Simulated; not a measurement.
BaGaBO3F2, one structure, two calculations

Cell: a structure deposited in the COD whose atoms were relaxed with PBE, the cell held.

```cif
data_BaGaBO3F2
_symmetry_space_group_name_H-M 'P6_3/m'
_symmetry_Int_Tables_number 176
_cell_length_a 4.9070
_cell_length_b 4.9070
_cell_length_c 9.6200
_cell_angle_alpha 90.000
_cell_angle_beta 90.000
_cell_angle_gamma 120.000
loop_
_atom_site_label
_atom_site_type_symbol
_atom_site_symmetry_multiplicity
_atom_site_Wyckoff_symbol
_atom_site_fract_x
_atom_site_fract_y
_atom_site_fract_z
Ba Ba 2 b 0.0000 0.0000 0.0000
Ga Ga 2 c 0.3333 0.6667 0.2500
B B 2 d 0.6667 0.3333 0.2500
O O 6 h 0.3728 0.3061 0.2500
F F 4 f 0.3333 0.6667 0.0442
```

One atom of each set is listed.

First run. The numbers come from a DFT calculation (PBE, plane waves and PAW, scalar-relativistic, 420 eV cutoff, Γ-centred 5×5×2 k-points, Fermi–Dirac smearing 0.02 eV).

```
site  V_zz (10²¹ V/m²)     η
  Ba             -1.18  0.00
  Ga              5.49  0.00
   B              2.43  0.00
   O              7.21  0.10
   F              6.40  0.00
```

Second run. The same atoms and settings, except that the functional is r2SCAN and the cutoff is 500 eV.

Q: What does the second run give?

A: 

| site | V_zz | η | change of V_zz |
| --- | --- | --- | --- |
| Ba | -1.43 | 0.00 | -0.25 |
| Ga | 5.90 | 0.00 | +0.41 |
| B | 2.57 | 0.00 | +0.14 |
| O | 7.27 | 0.09 | +0.06 |
| F | 6.35 | 0.00 | -0.05 |

The largest change of V_zz is on Ga, from 5.49 to 5.90. In per cent, |V_zz| changes by +22 on Ba, +8 on Ga, +6 on B, +1 on O, -1 on F (all sites that start above 0.5).

Without spin–orbit coupling (the program notes it for Ba) the gradients can shift by some per cent, and by up to a factor of two, as the program warns.
For the second run: The largest force is 0.3 eV/Å, so the atoms aren't at the calculated equilibrium and relaxing them would move these values.

Cost: of two timed runs behind this (inputs of 16 atoms), the shorter needed 31 s of wall time and the longer 37 s, on one thread of Arm Neoverse V2. Launch command: `dft run input.yaml --threads 1 --pin off --max-ram 2560MiB --backend cpu --events-out ev --progress --plain --runs-dir out`. The hosts were shared with other jobs. The program was a development build.
